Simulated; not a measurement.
Input and command of a plane-wave DFT calculation:

```yaml
crystal:
  lattice:
    - [5.0330017939, 0.0, 0.0]
    - [-2.5165008969, 4.3587074108, 0.0]
    - [0.0, 0.0, 3.038]
  atoms:
    - { symbol: "Y", position: [0.0, 0.0, 0.0] }
    - { symbol: Co, position: [0.5, 0.0, 0.5], spin: 3.0 }
    - { symbol: Co, position: [0.5, 0.5, 0.5], spin: 3.0 }
    - { symbol: Co, position: [0.0, 0.5, 0.5], spin: -3.0 }
    - { symbol: B, position: [0.3333333333, 0.6666666667, 0.0] }
    - { symbol: B, position: [0.6666666667, 0.3333333333, 0.0] }
basis:
  ecutwfc: 420
kpoints:
  mp_grid: { grid: [12, 12, 12] }
hamiltonian:
  xc: pbe
scf:
  occupations: { method: gaussian, width: 0.1 }
  lower_state_search: "off"
output:
  forces: true
  stress: true
  eigenvalues: true
  populations: true
  write_density: true
  write_potential: true
  elf: true
  volumetric_format: npy
magnetization:
  spin_polarized: true
```

```bash
dft run input.yaml --threads 1 --pin off --max-ram 2560MiB --backend cpu --events-out ev --progress --plain --runs-dir out
```

Processor: Arm Neoverse V2, 1 thread, on a host shared with other jobs.

Q: Estimate time, memory and problem size.

A: About 3.7 min on 1 thread of Arm Neoverse V2, on a shared host, peak memory 1.3 GiB. It solves 47 bands at 301 k points (the mesh reduced by the symmetry that the task leaves, which can be less than the crystal's) with about 1301 plane waves, in 22 SCF iterations.
